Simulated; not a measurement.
ZrPRu:

```
CELL_PARAMETERS angstrom
6.45438 0.00000 0.00000
-3.22719 5.58966 0.00000
0.00000 0.00000 3.80105
ATOMIC_POSITIONS crystal
Ru 0.00000 0.24439 0.50000
Ru 0.24439 0.00000 0.50000
Ru 0.75561 0.75561 0.50000
Zr 0.00000 0.58407 0.00000
Zr 0.58407 0.00000 0.00000
Zr 0.41593 0.41593 0.00000
P 0.00000 0.00000 0.00000
P 0.33333 0.66667 0.50000
P 0.66667 0.33333 0.50000
```

The cell is a database's computed one.

- Program: an electronic-structure code
- Task: single point
- Functional: PBEsol
- Potentials or basis: built-in PAW
- Cutoff: 420 eV (not typed: the program's choice for these potentials)
- k mesh: 5 × 5 × 7
- Occupations: fermi-dirac, width 0.05 eV
- Spin: no spin polarisation

On this cell: pressure -4.7 GPa; largest force 0.059 eV/Å; band gap on the k mesh none (metal or under the smearing width).

The same run follows on a disturbed copy (atoms moved at random, drawn with an rms of 0.05 Å):

```
Ru Zr P
1.0
     6.45438    0.00000    0.00000
    -3.22719    5.58966    0.00000
     0.00000    0.00000    3.80105
Ru Zr P
3 3 3
Direct
  0.98948 0.24170 0.50030
  0.25069 0.99411 0.51141
  0.75491 0.76301 0.49856
  0.99677 0.58509 0.00404
  0.58526 0.00196 0.00762
  0.41897 0.41617 0.99974
  0.00122 0.99917 0.99560
  0.33693 0.67619 0.50267
  0.66948 0.33815 0.49051
```

Q: What changes?

A: The energy (extrapolated to zero smearing) moves by +17.0 meV/atom; pressure -4.2 GPa; largest force 1.460 eV/Å; band gap on the k mesh none (metal or under the smearing width).

Forces in eV/Å, atoms in the order of the input:
```
Ru   0.961  0.332 -0.044
Ru  -1.208  0.802 -0.165
Ru   0.394 -0.455 -0.045
Zr   0.297 -0.020 -0.226
Zr   0.031  0.051 -0.337
Zr  -0.454  0.052 -0.073
P    0.074  0.219  0.261
P    0.102 -0.796  0.049
P   -0.199 -0.186  0.579
```

Stress tensor (GPa, compression positive):
```
-4.95  0.13  0.17
 0.13 -3.53 -0.03
 0.17 -0.03 -4.06
```

Caveats: the PAW data sets come from PBE, with cores solved anew for the run's functional, which leaves a small shift of forces and pressure.

Timing: of two timed runs behind this (PBEsol single point; inputs of 9 atoms), the shorter took 12 s of wall time and the longer 45 s, on 4 threads of AMD EPYC 7571. Launch command: `dft run input.yaml --threads 4 --pin off --max-ram 11264MiB --backend cpu --events-out ev --progress --plain --runs-dir out`. The hosts were shared, so the times are rough. The program was a development build.
